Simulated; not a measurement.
Input and command of a calculation (plane waves; scalar-relativistic PAW potentials unless the input names others):

```yaml
crystal:
  lattice:
    - [3.1714661809, 0.0, 0.0]
    - [0.0, 3.1714661809, 0.0]
    - [0.0, 0.0, 3.1714661809]
  atoms:
    - { symbol: sb, position: [0.0, 0.0, 0.0] }
basis:
  ecutwfc: 420
kpoints:
  mp_grid: { grid: [14, 14, 14] }
hamiltonian:
  xc: pbe
scf:
  occupations: { method: gaussian, width: 0.1 }
  max_iter: 60
output:
  forces: true
  eigenvalues: true
  stress: true
```

```bash
dft run input.yaml --threads 1 --pin off --max-ram 2560MiB --backend cpu --events-out ev --progress --plain --runs-dir out
```

Q: What is wrong with this input?

A: The program refuses it, because of an unknown element (crystal.atoms[0].symbol: "Sb" → "sb"). With the sound run's settings it is accepted.

Abridged log:
```
Error: YAML parse error: error: line 7 column 17: `sb` is not an element symbol (H … Og, case-exact)
 --> <input>:7:17
  |
5 |     - [0.0, 0.0, 3.1714661809]
6 |   atoms:
7 |     - { symbol: sb, position: [0.0, 0.0, 0.0] }
  |                 ^ `sb` is not an element symbol (H … Og, case-exact)
8 | basis:
9 |   ecutwfc: 420
  |
```